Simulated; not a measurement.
# NbRh: the effect of functional

Crystal: NbRh.

```
Rh Nb
1.0
     2.78398    0.00000    0.00000
     0.00000    2.78398    0.00000
     0.00000    0.00000    3.73124
Rh Nb
1 1
Direct
  0.50000 0.50000 0.50000
  0.00000 0.00000 0.00000
```

The cell isn't the ideal one: volume scaled by 0.94.

Alike in all runs:

* Program: an electronic-structure code
* Task: single point
* Potentials or basis: built-in PAW
* k mesh: 9 × 9 × 7
* Occupations: fermi-dirac, width 0.05 eV
* Spin: no spin polarisation

```csv
functional,cutoff,pressure (GPa)
LDA,420 eV (not typed: the program's choice for these potentials),10.4
PBEsol,420 eV (not typed: the program's choice for these potentials),?
r2SCAN,500 eV (not typed: the program's choice for these potentials),21.4
```

Problem. What does the run with functional PBEsol give?

Solution. Pressure 15.9 GPa.

Caveats: the PAW data sets come from PBE, with cores solved anew for the run's functional, which leaves a small shift of forces and pressure.

Wall-clock times with 2 atoms in the input: LDA single point, 1.8 s; PBEsol single point, 1.9 s; r2SCAN single point, 3.5 s. They ran on 2 threads of AMD EPYC (Zen 3). This isn't a like-for-like benchmark. The hosts were shared, so the times are rough. The program was a development build.
